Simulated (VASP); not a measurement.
TaCo, 2 atoms in the cell. It takes space group Pm-3m (No. 221, cubic). The conventional cell has a = 3.068 Å, b = 3.068 Å, c = 3.068 Å, α = 90.00°, β = 90.00°, γ = 90.00°. Around Ta (site symmetry m-3m) lie 8 Co at 2.66 Å. Around Co (site symmetry m-3m) lie 8 Ta at 2.66 Å. The cell comes from a database or a generator and needn't be the stable form of this composition.

* Program: VASP 6.6.1
* Task: single point
* Functional: PBEsol
* Potentials or basis: VASP PAW PBE potentials, release 64 (Ta, Co)
* Cutoff: 900 eV
* k mesh: 11 × 11 × 11
* Occupations: methfessel-paxton, width 0.05 eV
* Spin: collinear spin, ferromagnetic start
* Starting moments: [0.0, 2.0] μB
* Further INCAR settings: ADDGRID = False; ALGO = Normal; EDIFF = 1e-08; NBANDS = 18

Potentials or basis: VASP PAW PBE potentials, release 64 (Ta, Co).

Launch:

```sh
$ cat potpaw_PBE.64/Ta/POTCAR potpaw_PBE.64/Co/POTCAR > POTCAR
$ mpirun -np 1 vasp_std > vasp.out
```

Hardware: 1 thread of Intel(R) Xeon(R) 6975P-C (Granite Rapids) (shared host).

Task: How long does it take, and how much memory?

Result: Wall time 69 s on 1 thread of Intel(R) Xeon(R) 6975P-C (Granite Rapids), with other jobs on the host, peak memory 0.27 GiB. Counts: scf iterations 23, k points 56.
